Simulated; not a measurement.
SrCu2As2:

```
CELL_PARAMETERS angstrom
-2.09277 2.09277 5.41093
2.09277 -2.09277 5.41093
2.09277 2.09277 -5.41093
ATOMIC_POSITIONS crystal
Sr 0.00000 0.00000 0.00000
As 0.37027 0.37027 0.00000
As 0.62973 0.62973 0.00000
Cu 0.75000 0.25000 0.50000
Cu 0.25000 0.75000 0.50000
```

The cell is a database's computed one.

Base run:

* Program: an electronic-structure code
* Functional: revPBE
* Potentials or basis: built-in PAW
* Cutoff: 420 eV (not typed: the program's choice for these potentials)
* k mesh: 9 × 9 × 9
* Occupations: fermi-dirac, width 0.05 eV
* Spin: no spin polarisation

Its results: band gap on the k mesh none (metal or under the smearing width); pressure 3.9 GPa; largest force 0.237 eV/Å.

Q: After a change of settings the same cell gave: band gap on the k mesh none (metal or under the smearing width); pressure 0.1 GPa; largest force 0.004 eV/Å. Which change was it?
A. functional from revPBE to RPBE
B. functional from revPBE to BLYP
C. functional from revPBE to PBE; occupations from fermi-dirac, width 0.05 eV to gaussian, width 0.012 eV
D. functional from revPBE to r2SCAN; cutoff from 420 eV (not typed: the program's choice for these potentials) to 500 eV (not typed: the program's choice for these potentials)

A: D.

Caveats: the PAW data sets come from PBE, with cores solved anew for the run's functional, which leaves a small shift of forces and pressure.

Wall-clock times with 5 atoms in the input: PBE single point, 5.8 s; RPBE band structure, 14 s; BLYP band structure, 14 s; revPBE band structure, 17 s; r2SCAN band structure, 25 s. They ran on 2 threads of Intel Xeon Platinum 8488C (Sapphire Rapids). Each time covers all that its run computed. The hosts were shared, so the times are rough. The program was a development build.
